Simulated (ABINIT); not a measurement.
Crystal: TaSe2.

```
CELL_PARAMETERS angstrom
3.50985 0.00000 0.00000
-1.75492 3.03962 0.00000
0.00000 0.00000 6.59960
ATOMIC_POSITIONS crystal
Ta 0.00000 0.00000 0.00000
Se 0.33333 0.66667 0.24661
Se 0.66667 0.33333 0.75339
```

The cell is a database's computed one.

Base run:

| Quantity | Value |
| --- | --- |
| Program | ABINIT 10.8.3 (patched build) |
| Functional | AM05 |
| Potentials or basis | JTH PAW PBE v2.0 |
| Cutoff | 626 eV |
| k mesh | 9 × 9 × 4 |
| Occupations | fermi-dirac, width 0.05 eV |
| Spin | no spin polarisation |

Its results: band gap on the k mesh none (metal or under the smearing width); pressure -2.7 GPa; largest force 0.071 eV/Å.

Task: After a change of settings the same cell gave: band gap on the k mesh none (metal or under the smearing width); pressure 3.3 GPa; largest force 0.390 eV/Å. Which change was it?
A. functional from AM05 to SCAN
B. functional from AM05 to r2SCAN
C. functional from AM05 to BLYP
D. functional from AM05 to RPBE

Result: D.

RPBE binds less tightly than AM05, so the same cell stands under more pressure.

Caveats: the PAW data sets were made with another functional, which shifts forces and pressure a little; spin-orbit coupling is left out, which moves the levels of the heavy elements; this functional lacks dispersion, which binds the layers, so the pressure and a relaxed spacing across them are unreliable.

Cost: 9 timed runs behind this (inputs of 3 atoms) took 2.6 to 8.7 min of wall time each (median 2.8 min), on one thread of Arm Neoverse V1. Of these: RPBE band structure, 2.7 min; BLYP band structure, 2.8 min; PBE band structure, 2.8 min; AM05 band structure, 3 min; SCAN band structure, 8.5 min; r2SCAN band structure, 8.7 min. The times give a sense of scale, and aren't a controlled comparison. The hosts were shared, so the times are rough.
